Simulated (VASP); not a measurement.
Crystal: HBr.

```xyz
4
Lattice="3.2539 -2.7044 0.0000 3.2539 2.7044 0.0000 0.0000 0.0000 5.4523" Properties=species:S:1:pos:R:3 pbc="T T T"
H     3.2539   -2.4019    3.7169
H     3.2539    2.4019    0.9908
Br    3.2539   -1.3596    2.7114
Br    3.2539    1.3596    5.4375
```

The cell comes from a database or a generator and needn't be the stable form of this composition.

| Quantity | Value |
| --- | --- |
| Program | VASP 6.6.1 |
| Task | relaxation of cell and atoms |
| Functional | PBE |
| Dispersion | D3(BJ) |
| Potentials or basis | VASP PAW PBE potentials, release 64 (H, Br) |
| Cutoff | 600 eV |
| k mesh | 6 × 6 × 4 |
| Occupations | gaussian, width 0.02 eV |
| Spin | no spin polarisation |

At the start: pressure 0.2 GPa; volume 23.99 Å³/atom.

Question: Where does the relaxation end?

Answer: Over 9 steps the energy falls by 3.5 meV/atom and the volume is 22.43 Å³/atom (-6.5 %); space group Cmc2_1 (No. 36, to 0.05 Å).

Step by step:
```csv
step,energy change (eV),largest force (eV/Å),pressure (GPa),volume (Å³)
1,0.0000,0.2948,0.16,95.96
2,0.0017,0.3306,-0.94,96.30
3,-0.0038,0.0463,-0.35,96.11
4,-0.0055,0.0432,-0.32,95.50
5,-0.0098,0.0347,-0.21,93.70
6,-0.0139,0.0473,0.07,90.15
7,-0.0139,0.0518,0.11,89.78
8,-0.0108,0.2392,-0.46,89.41
9,-0.0141,0.0022,0.01,89.72
```

Final structure:
```
H Br
1.0
     3.19695   -2.63299    0.00000
     3.19695    2.63299    0.00000
     0.00000    0.00000    5.32906
H Br
2 2
Direct
  0.94856 0.05144 0.68761
  0.05144 0.94856 0.18761
  0.75153 0.24847 0.49139
  0.24847 0.75153 0.99139
```

Cost: the PBE+D3(BJ) cell relaxation behind this (4 atoms in its input) needed 3.7 min (wall time) on one MPI rank of Intel Xeon Platinum 8375C (Ice Lake). Command: `mpirun -np 1 vasp_std > vasp.out`. The host was shared with other jobs.
